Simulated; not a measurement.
Convergence of CaSi2 with the occupation rule

Theory: DFT PBEsol, scalar-relativistic, plane waves, PAW.

```
Ca Si
1.0
     1.93480    1.11706   10.11593
    -1.93480    1.11706   10.11593
     0.00000   -2.23412   10.11593
Ca Si
2 4
Direct
  0.92008 0.92008 0.92008
  0.07992 0.07992 0.07992
  0.65347 0.65347 0.65347
  0.34653 0.34653 0.34653
  0.18232 0.18232 0.18232
  0.81768 0.81768 0.81768
```

```
plane-wave cutoff : 420 eV
Γ-centred k-mesh  : 12×12×12
spin treatment    : unpolarised
```

The atoms stay fixed while the occupation rule is varied. ΔE is the energy extrapolated to zero smearing, less that of the reference run (12×12×12 Γ-centred mesh, Gaussian smearing 0.1 eV). The cell isn't necessarily relaxed at this level. Pressure is positive in compression.

| rule, width (eV) | ΔE (meV/atom) | ΔF, free energy (meV/atom) | P (GPa) | largest change of a force component (eV/Å) |
| --- | --- | --- | --- | --- |
| Gaussian 0.1 | 0.00 | 0.00 | -1.49 | 0.000 |
| Fermi–Dirac 0.01 | -0.03 | 0.30 | -1.49 | 0.010 |
| Fermi–Dirac 0.02 | -0.03 | 0.25 | -1.49 | 0.008 |
| Fermi–Dirac 0.05 | 0.03 | -0.26 | -1.49 | 0.006 |
| Fermi–Dirac 0.2 | 1.75 | -12.5 | -1.49 | 0.085 |
| Fermi–Dirac 0.3 | 6.97 | -32.8 | -1.41 | 0.161 |
| Fermi–Dirac 0.5 | 31.1 | -118 | -0.93 | 0.315 |
| Methfessel–Paxton 0.01 | -0.04 | 0.32 | -1.49 | 0.011 |
| cold 0.05 | -0.03 | 0.32 | -1.49 | 0.009 |
| cold 0.1 | -0.07 | 0.31 | -1.49 | 0.010 |
| cold 0.2 | 0.02 | 0.38 | -1.50 | 0.009 |
| cold 0.3 | 0.07 | 0.26 | -1.50 | 0.017 |
| tetrahedron | 0.17 | 0.53 | -1.49 | 0.004 |

Run times: 13 timed runs behind this (PBEsol single point; inputs of 6 atoms) took 33 to 78 s of wall time each (median 34 s), on one thread (processor not recorded). The program was a development build.
